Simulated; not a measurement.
Crystal: AgAu.

```
Au Ag
1.0
     1.45759    0.84154    4.73064
    -1.45759    0.84154    4.73064
     0.00000   -1.68308    4.73064
Au Ag
1 1
Direct
  0.50000 0.50000 0.50000
  0.00000 0.00000 0.00000
```

The cell comes from a database or a generator and needn't be the stable form of this composition.

| Item | Value |
| --- | --- |
| Program | unnamed code |
| Task | single point |
| Functional | PBEsol |
| Potentials or basis | all-electron LAPW, scalar-relativistic |
| Cutoff | 242 eV (chosen from the basis error) |
| Basis error allowed | 0.001 eV/atom |
| k mesh | 11 × 11 × 11 |
| Occupations | fermi-dirac, width 0.05 eV |
| Spin | no spin polarisation |

On this cell: pressure -4.8 GPa; largest force under 0.003 eV/Å; band gap on the k mesh none (metal or under the smearing width).

The same run follows on a disturbed copy (atoms moved at random, drawn with an rms of 0.05 Å):

```
Au Ag
1.0
     1.45759    0.84154    4.73064
    -1.45759    0.84154    4.73064
     0.00000   -1.68308    4.73064
Au Ag
1 1
Direct
  0.49194 0.49400 0.51934
  0.00090 0.99419 0.00243
```

**Question.** What does the disturbed cell give?

**Answer.** The energy (extrapolated to zero smearing) moves by +2.5 meV/atom; pressure -4.6 GPa; largest force 0.228 eV/Å; band gap on the k mesh none (metal or under the smearing width).

Forces on the atoms (eV/Å):
```
Au   0.014  0.040 -0.224
Ag  -0.014 -0.040  0.224
```

Stress tensor (GPa, compression positive):
```
-5.32  0.01 -0.04
 0.01 -5.41 -0.05
-0.04 -0.05 -3.18
```

Timing: of two timed runs behind this (PBEsol single point; inputs of 2 atoms), the shorter took 53 s of wall time and the longer 5.2 min, on one thread of Intel Xeon Platinum 8488C (Sapphire Rapids). Launch command: `dft run input.yaml --threads 1 --pin off --max-ram 3072MiB --backend cpu --events-out ev --progress --plain --runs-dir out`. The hosts were shared, so the times are rough. The program was a development build.
